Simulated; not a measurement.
# Bands of ZrCo₃B₂

```
Zr Co B
1.0
     4.86300    0.00000    0.00000
    -2.43150    4.21148    0.00000
     0.00000    0.00000    3.04300
Zr Co B
1 3 2
Direct
  0.00000 0.00000 0.00000
  0.50000 0.00000 0.50000
  0.50000 0.50000 0.50000
  0.00000 0.50000 0.50000
  0.33333 0.66667 0.00000
  0.66667 0.33333 0.00000
```

Atom numbers follow the list: Zr1, Co2, Co3, Co4, B5, B6.

The cell is COD entry 1510632, as deposited and not checked against the literature; nothing was relaxed.

The calculation used DFT, PBE, all-electron LAPW, scalar-relativistic.

Settings: a Γ-centred 7×7×10 k mesh, Fermi–Dirac smearing of 0.05 eV, basis error target 1 meV/atom, spin-polarised from start moments Co2 2, Co3 2, Co4 2 μB (the moments died away, and the run ended non-magnetic).

Points in fractions of the reciprocal vectors of this cell: Γ (0, 0, 0), M (0.5, 0, 0), K (0.333, 0.333, 0), A (0, 0, 0.5), L (0.5, 0, 0.5), H (0.333, 0.333, 0.5). The path joins them by straight lines in the order Γ–M–K–Γ–A–L–H–A–L; legs that retrace an earlier one aren't tabulated. Energies are in eV from the Fermi level.

Question: List the levels at H between -14 and 7.5 eV.

Answer: -7.49 (×2), -5.80 (×2), -5.02, -3.42 (×2), -3.36 (×2), -2.52, -2.42, -1.39, -1.18 (×2), -1.14 (×2), -0.82 (×2), -0.48, -0.06, 0.94, 2.70 (×2), 2.79 (×2), 5.19, 5.86, 6.05 (×2).

Question: List the levels at A between -14 and 7.5 eV.

Answer: -8.24, -7.34, -7.20, -3.81 (×2), -3.16 (×2), -3.07 (×2), -3.01, -2.56, -1.62 (×2), -1.13 (×2), -1.09, -0.90, -0.71 (×2), -0.39 (×2), 0.48, 4.05, 5.05, 5.13 (×2), 5.49 (×2), 7.42 (×2).

Question: List the levels at M between -14 and 7.5 eV.

Answer: -9.78, -9.04, -5.32, -4.52, -3.97, -3.49, -3.19, -3.18, -3.14, -3.05, -2.03, -1.97, -1.71, -1.57, -1.55, -1.30, -0.74, -0.63, -0.13, 0.79, 1.29, 2.15, 3.17, 3.26, 3.68, 5.04, 5.73, 5.78, 7.13, 7.44.

Question: What is the band gap?

Answer: none: bands cross the Fermi level, a metal.

Time and hardware: the run behind this (6 atoms in its input) took 73 s on 2 threads (processor not recorded). The program was a development build.
